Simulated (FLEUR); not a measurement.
## CuCl2: equation of state with LDA

CuCl2:

```
Cu Cl
1.0
     4.52065    0.00000    0.00000
     0.00000    4.52065    0.00000
     0.00000    0.00000    4.31771
Cu Cl
1 2
Cartesian
  0.0000 0.0000 0.0000
  0.0000 2.2603 0.0000
  2.2603 0.0000 0.0000
```

Measurements of this composition are mostly on another form, of space group No. 12.

```yaml
Program: FLEUR MaX-R8.1 (later development tree)
Task: equation of state
Functional: LDA
Potentials_or_basis: all-electron
Basis: FLAPW
Kmax: 5.44 1/bohr
k_mesh: 6 × 6 × 6
Occupations: fermi-dirac, width 0.05 eV
Spin: no spin polarisation
Gmax: 16.9 1/bohr
Muffin-tin_radii: Cu 2.04, Cl 1.8 bohr
lmax: Cu 8, Cl 8
lnonsphr: Cu 8, Cl 8
Local_orbitals_a_species: Cu 5, Cl 4
```

```yaml
Equilibrium_volume: "26.87 Å³/atom (rough: see the caveat)"
Bulk_modulus_at_fixed_shape_and_positions: 46 GPa (rough)
```

Energy against volume, from the lowest point:
| volume (Å³/atom) | energy (meV/atom) |
| --- | --- |
| 27.648 | 0.00 |
| 28.236 | 6.01 |
| 29.413 | 25.91 |
| 30.589 | 54.28 |
| 31.177 | 71.00 |

Caveat: the minimum lies near or beyond the end of the volumes run; the cell was scaled at fixed shape and fractional positions, which overstates the stiffness of a crystal with free parameters, most of all of layers and chains; the run has no spin polarisation.
